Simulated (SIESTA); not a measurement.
SiO2:

```xyz
6
Lattice="4.2332 0.0000 0.0000 0.0000 4.2332 0.0000 0.0000 0.0000 2.6935" Properties=species:S:1:pos:R:3 pbc="T T T"
Si    0.0000    0.0000    0.0000
Si    2.1166    2.1166    1.3467
O     3.4155    0.8177    1.3467
O     1.2989    1.2989    0.0000
O     0.8177    3.4155    1.3467
O     2.9343    2.9343    0.0000
```

The cell comes from a database or a generator and needn't be the stable form of this composition.

Base run:

```yaml
Program: SIESTA 5.4.2
Functional: BLYP
Potentials_or_basis: PseudoDojo 0.4 standard (PBE files)
Basis: DZP (energy shift 0.003 Ry)
Grid_cutoff: 800 Ry
Energy_shift: 0.003 Ry
k_mesh: 6 × 6 × 10
Occupations: fermi-dirac, width 0.05 eV
Spin: no spin polarisation
```

Its results: band gap on the k mesh 5.17 eV, direct; pressure 9.8 GPa; largest force 0.062 eV/Å.

**Question.** The run is repeated on the same cell with these changes: functional from BLYP to vdW-DF-cx. What comes out?

**Answer.** Band gap on the k mesh 4.98 eV, direct; pressure -1.1 GPa; largest force 0.084 eV/Å.

Caveats: the potentials were made for another functional, which shifts forces and pressure; the basis of atomic orbitals isn't converged, which shifts pressures, moduli and gaps.

Wall time of the runs with 6 atoms in the input: BLYP band structure, 3.6 min; vdW-DF-cx band structure, 5.5 min. They ran on one thread of AMD EPYC 7R43 (Zen 3). Launch command: `siesta < SiO2.fdf > SiO2.out 2>&1`. This isn't a like-for-like benchmark. The hosts were shared, so the times are rough.
